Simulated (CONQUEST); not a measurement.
**SnSeS under changes of volume**

One of the cells (25.975 Å³/atom); the others are scaled copies at fixed shape and fractional positions:

```
Sn Se S
1.0
     3.76020    0.00000    0.00000
     0.00000    6.36403    0.00000
     0.00000    0.00000    6.51286
Sn Se S
2 2 2
Direct
  0.00000 0.00765 0.66667
  0.50000 0.00765 0.16667
  0.00000 0.75771 0.00000
  0.50000 0.75771 0.50000
  0.00000 0.23464 0.33333
  0.50000 0.23464 0.83333
```

The cell comes from a database or a generator and needn't be the stable form of this composition.

* Program: CONQUEST 1.3
* Functional: BP86
* Potentials or basis: PseudoDojo NC PBE, DZP, grid of 32 × 60 × 60 points
* k mesh: 5 × 3 × 3
* Occupations: fermi-dirac, width 0.05 eV
* Spin: no spin polarisation

```csv
volume (Å³/atom),energy over the lowest point (meV/atom),pressure (GPa),gap on the mesh (eV),largest force (eV/Å)
24.417,?,?,?,?
24.936,50.57,7.0,1.02,0.943
25.456,30.88,5.3,0.98,0.709
25.975,16.35,3.7,0.95,0.492
26.495,6.69,2.2,0.92,0.304
27.015,1.38,1.0,0.88,0.149
27.534,0.00,-0.2,0.85,0.036
```

Problem. What does the run at 24.417 Å³/atom give?

Solution. Energy over the lowest point 76.61 meV/atom; pressure 9.1 GPa; gap on the mesh 1.06 eV; largest force 1.192 eV/Å.

Worked out: A Birch-Murnaghan fit of order 3 (a polynomial in V^(-2/3)) to the other rows has its minimum at 27.46 Å³/atom with B0 = V·E''(V) = 60 GPa and B' = 3.8 at fixed shape and positions, which overstates the stiffness. It gives 76.04 meV/atom at 24.417 Å³/atom, against the run's 76.61, and -dE/dV = 8.8 GPa, against 9.1. A straight line through the other rows of the gap, of slope -1.7 eV per unit of ln V, extrapolates to 1.05 eV, against the run's 1.06.

Energies are extrapolated to zero smearing.

Caveats: the potentials were made for another functional, which shifts forces and pressure; spin-orbit coupling is left out, which moves the levels of the heavy elements; an odd mesh through Γ misses points on the zone boundary, where band edges often lie; the basis of atomic orbitals isn't converged, which shifts pressures, moduli and gaps.

Time and hardware: 7 timed runs behind this (BP86 equation of state) took 21 to 22 s of wall time each (median 22 s), on one thread of AMD EPYC 9R45 (Zen 5). Launch command: `Conquest`. The hosts were shared with other jobs, which can slow a run.
